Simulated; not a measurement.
Input and command of a plane-wave DFT calculation:

```yaml
crystal:
  lattice:
    - [-4.0009104538, 4.0009104538, 0.0]
    - [-4.0009104538, 0.0, 4.0009104538]
    - [0.0, 4.0009104538, 4.0009104538]
  atoms:
    - { symbol: Au, position: [0.0, 0.0, 0.0] }
    - { symbol: Pt, position: [0.5, 0.0, 0.0] }
    - { symbol: Pt, position: [0.0, 0.5, 0.0] }
    - { symbol: Au, position: [0.0, 0.0, 0.5] }
    - { symbol: Pt, position: [0.5, 0.5, 0.0] }
    - { symbol: Au, position: [0.5, 0.0, 0.5] }
    - { symbol: Pt, position: [0.0, 0.5, 0.5] }
    - { symbol: Au, position: [0.5, 0.5, 0.5] }
basis:
  ecutwfc: 420
kpoints:
  mp_grid: { grid: [8, 8, 8] }
hamiltonian:
  xc: pbesol
scf:
  occupations: { method: gaussian, width: 0.1 }
output:
  forces: true
  stress: true
  eigenvalues: true
relax:
  adjacent_minimum: "off"
  f_tol: 0.015
  max_steps: 60
  cell: { stress_tol: 0.15 }
```

```bash
dft run input.yaml --threads 1 --pin off --max-ram 2560MiB --backend cpu --events-out ev --progress --plain --runs-dir out
```

Processor: AMD EPYC 7R43 64-Core Processor (Zen 3), 1 thread, on a host shared with other jobs.

Problem. How long does it run, and how much memory does it take?

Solution. About 5.5 min on 1 thread of AMD EPYC 7R43 64-Core Processor (Zen 3), on a shared host, peak memory 1 GiB. It solves 89 bands at 95 k points (the mesh reduced by symmetry) with about 2477 plane waves (on the last cell), in 33 SCF iterations over 5 ionic steps.
